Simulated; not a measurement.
## InP under changes of volume

One of the cells (25.728 Å³/atom); the others are scaled copies at fixed shape and fractional positions:

```
In P
1.0
     4.16811    0.00000    0.00000
    -2.08406    3.60969    0.00000
     0.00000    0.00000    6.83999
In P
2 2
Direct
  0.33333 0.66667 0.00020
  0.66667 0.33333 0.50020
  0.33333 0.66667 0.37480
  0.66667 0.33333 0.87480
```

Measurements of this composition are mostly on another form, of space group No. 216.

* Program: an electronic-structure code
* Functional: BLYP
* Potentials or basis: built-in PAW
* Cutoff: 420 eV (not typed: the program's choice for these potentials)
* k mesh: 7 × 7 × 4
* Occupations: fermi-dirac, width 0.05 eV
* Spin: no spin polarisation

```tsv
volume (Å³/atom)	energy over the lowest point (meV/atom)	pressure (GPa)	gap on the mesh (eV)	largest force (eV/Å)
24.184	?	?	?	?
24.699	72.55	8.3	0.77	0.020
25.213	48.67	6.6	0.65	0.015
25.728	29.98	5.1	0.53	0.010
26.242	15.94	3.7	0.42	0.006
26.757	6.09	2.5	0.30	0.002
27.272	0.00	1.4	0.19	0.002
```

Question: What does the run at 24.184 Å³/atom give?

Answer: Energy over the lowest point 102.18 meV/atom; pressure 10.2 GPa; gap on the mesh 0.89 eV; largest force 0.026 eV/Å.

Worked out: A Birch-Murnaghan fit of order 3 (a polynomial in V^(-2/3)) to the other rows has its minimum at 27.98 Å³/atom, just outside them, with B0 = V·E''(V) = 49 GPa and B' = 4.8 at fixed shape and positions, which overstates the stiffness. It gives 102.26 meV/atom at 24.184 Å³/atom, against the run's 102.18, and -dE/dV = 10.2 GPa, against 10.2. A straight line through the other rows of the gap, of slope -5.85 eV per unit of ln V (its deformation potential), extrapolates to 0.89 eV, against the run's 0.89.

Energies are extrapolated to zero smearing.

Caveats: odd divisions of the mesh miss points on the zone boundary, where band edges often lie, so the gap on the mesh can be too wide; spin-orbit coupling is left out, which moves the levels of the heavy elements; the PAW data sets come from PBE, with cores solved anew for the run's functional, which leaves a small shift of forces and pressure.

Cost: 7 timed runs behind this (BLYP single point; inputs of 4 atoms) needed 3.8 to 4.6 s of wall time each (median 4.4 s), on 2 threads of Arm Neoverse V1. Launch command: `dft run input.yaml --threads 2 --pin off --max-ram 5120MiB --backend cpu --events-out ev --progress --plain --runs-dir out`. The hosts were shared with other jobs. The program was a development build.
